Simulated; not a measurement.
Crystal: ZrTiN2.

```
Zr Ti N
1.0
     3.15874    0.00000    0.00000
     0.00000    3.15874    0.00000
     0.00000    0.00000    4.45966
Zr Ti N
1 1 2
Direct
  0.00000 0.00000 0.00000
  0.50000 0.50000 0.50000
  0.50000 0.50000 0.00000
  0.00000 0.00000 0.50000
```

The cell comes from a database or a generator and needn't be the stable form of this composition.

Base run:

| Property | Result |
| --- | --- |
| Program | unnamed code |
| Functional | LDA |
| Potentials or basis | built-in PAW |
| Cutoff | 420 eV (not typed: the program's choice for these potentials) |
| k mesh | 8 × 8 × 6 |
| Occupations | fermi-dirac, width 0.05 eV |
| Spin | no spin polarisation |

Its results: band gap on the k mesh none (metal or under the smearing width); pressure -15.3 GPa.

Question: The run is repeated on the same cell with these changes: functional from LDA to r2SCAN; cutoff from 420 eV (not typed: the program's choice for these potentials) to 500 eV (not typed: the program's choice for these potentials). What comes out?

Answer: Band gap on the k mesh none (metal or under the smearing width); pressure -4.6 GPa.

Caveats: the PAW data sets come from PBE, with cores solved anew for the run's functional, which leaves a small shift of forces and pressure.

Wall times with 4 atoms in the input: LDA band structure, 5.3 s; r2SCAN band structure, 9.3 s. They ran on 2 threads of Arm Neoverse V1. Launch command: `dft run input.yaml --threads 2 --pin off --max-ram 5632MiB --backend cpu --events-out ev --progress --plain --runs-dir out`. Each time covers all that its run computed. The hosts were shared, and the program was a development build.
